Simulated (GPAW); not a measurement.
Here is a GPAW 26.7.0 calculation.

Contents of run.py:

```python
from ase.filters import FrechetCellFilter
from ase.io import read, write
from ase.optimize import BFGS
from ase.units import GPa
from gpaw import GPAW, PW

atoms = read('POSCAR')

calc = GPAW(mode=PW(600),
            xc='PBE',
            kpts={'size': (11, 11, 11), 'gamma': True},
            occupations={'name': 'fermi-dirac', 'width': 0.05},
            nbands=18,
            convergence={'density': 1e-05, 'forces': 0.0001},
            maxiter=150,
            txt='gpaw.txt')
atoms.calc = calc
opt = BFGS(FrechetCellFilter(atoms, scalar_pressure=20 * GPa), trajectory='relax.traj', logfile='-')
done = opt.run(fmax=0.02, steps=60)
calc.write('gs.gpw')
write('result.traj', atoms)
print('Converged:', done)
print('Cell:', atoms.cell.cellpar().round(4))
print('Volume:', round(atoms.get_volume(), 4))
print(atoms.get_scaled_positions().round(5))
```

POSCAR

```
Ag
1.0
   -1.6556540000      1.6556540000      1.6556540000
    1.6556540000     -1.6556540000      1.6556540000
    1.6556540000      1.6556540000     -1.6556540000
Ag
1
Direct
    0.0000000000      0.0000000000      0.0000000000
```

Potentials or basis: GPAW PAW data sets (gpaw-data 1.2.1), pw.

Command:

```bash
$ OMP_NUM_THREADS=1 python run.py
```

Q: What does it give for the relaxed volume?

A: 15.52 Å³/atom.

Q: Estimate the relaxed cell.

A: a = 2.722 Å, b = 2.722 Å, c = 2.722 Å, α = 109.47°, β = 109.47°, γ = 109.47°.

Q: Predict the band gap on the k mesh.

A: None (metal or under the smearing width).

Step by step:
```csv
step,energy change (eV),largest force (eV/Å),pressure (GPa),volume (Å³)
1,0.0000,0.0000,-0.87,18.15
2,0.0470,0.0000,10.59,16.40
3,0.1589,0.0000,22.62,15.30
4,0.1296,0.0000,19.80,15.52
```

Caveat: the real-space grid changes only in steps as the cell moves.

Cost: the PBE cell relaxation behind this needed 61 s (wall time) on one thread of Arm Neoverse N1. The host was shared with other jobs, which can slow a run.
